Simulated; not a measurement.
**NaBH4: a ladder of calculations**

Cell of run 1: a computed structure from the Materials Project (it need not be an observed phase).

Space group P-42_1c (No. 114); a = 4.3191, c = 5.7569 Å.

```csv
site,Wyckoff,site symmetry,x,y,z
Na,2a,-4..,0.5000,0.5000,0.5000
B,2b,-4..,0.5000,0.5000,0.0000
H,8e,1,0.2695,0.5190,0.8784
```

One atom of each set is listed.

All runs are DFT with the program (plane waves and PAW, scalar-relativistic unless spin–orbit coupling is named, Γ-centred meshes, Fermi–Dirac smearing where given) in this cell.

Run 1: PBE, gradients read without the response of the cores, atoms as given; 420 eV, 7×7×5 k-points, smearing 0.02 eV.
Run 2: r2SCAN, gradients read without the response of the cores, atoms as given; 500 eV, 7×7×5 k-points, smearing 0.02 eV.
Run 3: PBE, gradients read without the response of the cores, atoms as given; 550 eV, 7×7×5 k-points, smearing 0.02 eV.

Task: What does each run give, and what moves the gradients most?

Result: 

| run | Na V_zz (η) | H V_zz (η) |
| --- | --- | --- |
| 1 | -0.48 (0.00) | 1.79 (0.03) |
| 2 | -0.52 (0.00) | 1.79 (0.03) |
| 3 | -0.48 (0.00) | 1.78 (0.03) |

V_zz in 10²¹ V/m²; 2 of the 3 sets of like atoms are followed. Against run 1, the gradient tensors on these sites move by at most 0.04 in run 2 (Na), 0.01 in run 3. Taken one at a time, the functional (r2SCAN with its higher cutoff) moves the tensors on these sites by up to 0.04 (largest principal value of the change, on Na), the cutoff by 0.01.

The lattice is static: at room temperature BH₄ may turn and average the couplings of its hydrogen.

Timing: 3 timed runs behind this (inputs of 12 atoms) took 6.5 to 15 s of wall time each, on one thread of Intel Xeon Platinum 8375C (Ice Lake). Launch command: `dft run input.yaml --threads 1 --pin off --max-ram 3072MiB --backend cpu --events-out ev --progress --plain --runs-dir out`. The hosts were shared with other jobs. The program was a development build.
